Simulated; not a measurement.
BaO from a database structure, 4 atoms and 32 valence electrons in a cell of about 82 Å³, was run 20 times, each time on 2 threads of Arm Neoverse V2, with other jobs on the host.

```csv
run,k mesh,irreducible k,cutoff (eV),plane waves,bands,SCF iterations,wall time,peak host memory (GiB)
"relaxation, PBE",12×12×4,57,420,1631,20,22,8.8 s,0.41
"relaxation, r2SCAN",12×12×4,57,500,2029,20,37,29 s,0.61
"bands, PBE",12×12×4,57,420,1607,21,6,4.1 s,0.39
"single point, r2SCAN",12×12×4,57,500,2029,21,7,6.6 s,0.59
"single point, HSE06",6×6×4,21,420,1607,21,13,100 s,1.8
"single point, PBE+SOC",12×12×4,57,420,1607,42,8,21 s,0.65
"single point, PBE0",6×6×4,21,420,1607,21,14,100 s,1.8
"single point, LDA",12×12×4,57,420,1607,21,6,3.1 s,0.37
"G0W0, PBE, 245 empty bands, 120 eV",6×6×2,14,420,1607,20,6,88 s,0.55
"relaxation, PBEsol",12×12×4,57,420,1581,20,49,20 s,0.41
"Γ phonons, PBEsol",6×6×4,47,420,1581,20,12,41 s,0.69
"field response, r2SCAN",6×6×4,47,500,2029,20,12,71 s,1.2
"field response, PBE",6×6×4,47,420,1607,20,12,28 s,0.65
"G0W0, PBE, 608 empty bands, 220 eV",6×6×2,14,420,1607,20,6,14 min,1.4
"single point, DDH-PBE0",6×6×4,21,420,1607,21,16,2.2 min,1.9
"relaxation, LDA",12×12×4,57,420,1521,20,43,15 s,0.39
"single point, HSE06+SOC",6×6×2,14,420,1607,42,15,4.9 min,1.7
"relaxation, HSE06",6×6×2,14,420,1607,20,69,64 s,1.2
"single point, Hartree-Fock",6×6×4,21,420,1607,21,24,120 s,1.8
"single point, LC-ωPBE",6×6×4,21,420,1607,21,17,52 s,1.8
```

The slowest run (G0W0, PBE, 608 empty bands, 220 eV) took about 280 times as long as the quickest (single point, LDA).

Only the levels marked +SOC include spin-orbit coupling.
